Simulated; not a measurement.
**TiPd under changes of volume**

One of the cells (15.313 Å³/atom); the others are scaled copies at fixed shape and fractional positions:

```
CELL_PARAMETERS angstrom
2.81471 0.00000 0.00000
0.00000 2.81471 0.00000
0.00000 0.00000 3.86576
ATOMIC_POSITIONS crystal
Pd 0.50000 0.50000 0.50000
Ti 0.00000 0.00000 0.00000
```

The cell comes from a database or a generator and needn't be the stable form of this composition.

| Item | Value |
| --- | --- |
| Program | unnamed code |
| Functional | LDA |
| Potentials or basis | all-electron LAPW, scalar-relativistic |
| Cutoff | 253 eV (chosen from the basis error) |
| Basis error allowed | 0.001 eV/atom |
| k mesh | 9 × 9 × 7 |
| Occupations | fermi-dirac, width 0.05 eV |
| Spin | no spin polarisation |

```csv
volume (Å³/atom),energy over the lowest point (meV/atom),pressure (GPa)
14.395,0.00,1.6
14.701,1.02,-2.4
15.007,9.19,-5.9
15.313,?,?
15.620,43.97,-11.9
15.926,69.24,-14.4
16.232,98.97,-16.6
```

Task: What does the run at 15.313 Å³/atom give?

Result: Energy over the lowest point 23.75 meV/atom; pressure -9.1 GPa.

Worked out: A Birch-Murnaghan fit of order 3 (a polynomial in V^(-2/3)) to the other rows has its minimum at 14.51 Å³/atom with B0 = V·E''(V) = 191 GPa and B' = 4.5 at fixed shape and positions, which overstates the stiffness. It gives 23.71 meV/atom at 15.313 Å³/atom, against the run's 23.75, and -dE/dV = -9.1 GPa, against -9.1.

Energies are extrapolated to zero smearing.

Cost: 7 timed runs behind this (LDA single point; inputs of 2 atoms) needed 19 to 26 s of wall time each (median 24 s), on one thread of Intel Xeon at 2.7 GHz. Launch command: `dft run input.yaml --threads 1 --pin off --max-ram 3072MiB --backend cpu --events-out ev --progress --plain --runs-dir out`. The hosts were shared, and the program was a development build.
